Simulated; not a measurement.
# SrAl$_{2}$H$_{2}$ single point

input.yaml

```yaml
crystal:
  lattice:
    - [2.245942, 3.89008, 0.0]
    - [-2.245942, 3.89008, 0.0]
    - [0.0, 0.0, 4.686535]
  atoms:
    - { symbol: H, position: [0.3333, 0.3334, 0.0976] }
    - { symbol: H, position: [0.6667, 0.6666, 0.9024] }
    - { symbol: Al, position: [0.3333, 0.3334, 0.4589] }
    - { symbol: Al, position: [0.6667, 0.6666, 0.5411] }
    - { symbol: Sr, position: [0.0, 0.0, 0.0] }
  symmetry: { tolerance: 0.0003 }
kpoints:
  mp_grid: { grid: [9, 9, 7], shift: [0, 0, 0] }
  band_path:
    path:
      - [0.0, 0.0, 0.0]
      - [0.49999986, 0.50000005, 0.0]
      - [0.33333324, 0.66666685, 0.0]
      - [0.0, 0.0, 0.0]
      - [0.0, 0.0, 0.5]
      - [0.49999986, 0.50000005, 0.5]
      - [0.33333324, 0.66666685, 0.5]
      - [0.0, 0.0, 0.5]
    npoints: 7
magnetization:
  spin_polarized: false
scf:
  occupations: { method: fermi_dirac }
  lower_state_search: "off"
  max_iter: 200
hamiltonian:
  pseudopotentials: { kind: paw }
  xc: pbe
basis:
  ecutwfc: 420
  fft_grid_basis: typed
output:
  forces: true
  stress: true
  eigenvalues: true
  bader: true
  populations: true
  elf: true
  write_potential: true
  volumetric_format: npy
  dos:
    e_range: [-12, 8]
    de: 0.05
    projected: { site_lists: { Al: [Al], H: [H], Sr: [Sr] } }
checkpoint:
  read: saved_state
```

The run starts from an earlier solution of this cell. 

Parts of the output:

```
Warning: the atoms were moved onto the symmetric positions of the space group found under crystal.symmetry.tolerance 3.0e-4 (fractional; no operation is sought that the atoms, as they stand in a round, miss by more than twice it, and no atom is moved by as much as it), and the run uses the moved positions.
Pseudopotentials: kind: paw
Pseudopotential: H, paw, valence charge 1, recommended cutoff 420 eV (normal), H.paw
Pseudopotential: Al, paw, valence charge 3, recommended cutoff 420 eV (normal), Al.paw
Pseudopotential: Sr, paw, valence charge 10, recommended cutoff 420 eV (normal), Sr.paw
Functional definition: PBE
  exchange = pbe_x(kappa = kappa, mu = beta*pi^2/3)
  correlation = pbe_c(beta = beta)
Crystal: 5 atoms, lattice volume = 81.892 Å³
Basis set: ecut = 420 eV, 1617 PW (Γ), exchange–correlation on 64×64×64 points (8 copies of the dense FFT grid, shifted against one another)
Bands: 14, of which v1, the nominal top of the filled ones, is band 9 counted from 1 (8 counted from 0)
Symmetry: 12 space group operations
Space group: P-3m1 (ITA 164), of the structure as read, at distance tolerance 1.3e-3 Å
k-points: 69 of 567
Initial density: read from a saved state, or passed on in memory by an earlier SCF of this step, an earlier step, the calling program or the single point that the run made first
Functional: x = pbe(κ = 0.804, μ = 0.2195), c = pbe(β = 0.0667)
SCF iter   1: F=—  Δρ=2.62e-4  dr2=9.45e-5
SCF iter   2: F=—  Δρ=1.59e-4  dr2=4.36e-5
SCF iter   3: F=—  Δρ=3.31e-5  dr2=1.97e-6
SCF iter   4: F=—  Δρ=8.94e-6  dr2=1.09e-7
SCF iter   5: F=-4652.4704 eV  Δρ=2.64e-6  dr2=1.00e-8
Free energy (F): -4652.4704 eV
Harris-Foulkes:  -4652.4704 eV  (|F-HF|=2.54e-9)
Internal energy: -4652.4596 eV  (E = F + TS)
E sigma→0 (E₀):  -4652.4650 eV
Entropy (-TS):   -0.0107 eV (-2.147 meV/atom)
Fermi energy:    6.5702 eV
--- Forces (eV/Å), atoms counted from 1 ---
  atom   1  H      0.0000     0.0000    -0.1506
  atom   2  H      0.0000     0.0000     0.1506
  atom   3  Al     0.0000     0.0000     0.1951
  atom   4  Al     0.0000     0.0000    -0.1951
  atom   5  Sr     0.0000     0.0000     0.0000
--- Stress (GPa, compression-positive) ---
        1.4799       0.0000       0.0000
        0.0000       1.4799       0.0000
        0.0000       0.0000       1.6419
  P = ⅓ Tr σ = 1.5339 GPa (15.339 kbar)
--- Löwdin populations: 5 sites ---
  site symbol       q [e]
     0      H      1.2747
     1      H      1.2747
     2     Al      3.5153
     3     Al      3.5153
     4     Sr      8.1912
  spilling = 0.0127 (of n_electrons = 18.0000)
--- Bader charges: 5 sites ---
  site symbol  charge [e]  shift [e]
     0      H     -0.7996     0.0001
     1      H     -0.7996     0.0001
     2     Al      0.1057     0.0001
     3     Al      0.1057     0.0001
     4     Sr      1.3879     0.0000
```

Origin: a database entry at a rescaled volume.

The run behind this (5 atoms in its input) took 2.7 min (wall time) on one thread (processor not recorded). The program was a development build.
